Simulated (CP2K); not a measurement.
Crystal: FeI2.

```
I Fe
1.0
     4.04000    0.00000    0.00000
    -2.02000    3.49874    0.00000
     0.00000    0.00000    6.75000
I Fe
2 1
Direct
  0.66667 0.33333 0.75000
  0.33333 0.66667 0.25000
  0.00000 0.00000 0.00000
```

Base run:

- Program: CP2K 2026.2
- Functional: SCAN
- Potentials or basis: POTENTIAL_UZH I GTH-SCAN-q7, Fe GTH-SCAN-q16; TZVP-MOLOPT-SCAN-GTH basis
- Density cutoff: 9524 eV
- k mesh: 8 × 8 × 4
- Occupations: fermi-dirac, width 0.05 eV
- Spin: collinear spin, ferromagnetic start
- Starting moments: [0.0, 0.0, 3.0] μB

Its results: band gap on the k mesh 0.86 eV, indirect (least direct gap 0.92 eV); pressure -1.1 GPa; net moment 4.00 μB per cell; site moments I +0.20; Fe +3.61 μB; largest force 0.503 eV/Å.

**Question.** The run is repeated on the same cell with these changes: functional from SCAN to TASK. What comes out?

**Answer.** Band gap on the k mesh none (metal or under the smearing width); pressure 4.0 GPa; net moment 4.00 μB per cell; site moments I +0.18; Fe +3.64 μB; largest force 0.484 eV/Å.

Caveats: the cell's inner coordinates are idealised or old, which leaves forces on the atoms; the basis of atomic orbitals isn't converged, which shifts pressures, moduli and gaps; spin-orbit coupling is left out, which moves the levels of the heavy elements (some runs); the potentials were made for another functional, which shifts forces and pressure (some runs); semilocal functionals often make such compounds metallic where correlation or magnetic order opens a gap, which also shifts bond lengths (some runs).

Not every run made on this cell is shown here.

Wall-clock times with 3 atoms in the input: TASK band structure, 3.9 min; SCAN band structure, 5.2 min. They ran on one thread of Arm Neoverse V1. Launch command: `OMP_NUM_THREADS=1 cp2k.psmp -i fei2_bands.inp -o fei2_bands.out`. This isn't a like-for-like benchmark. The hosts were shared, so the times are rough.
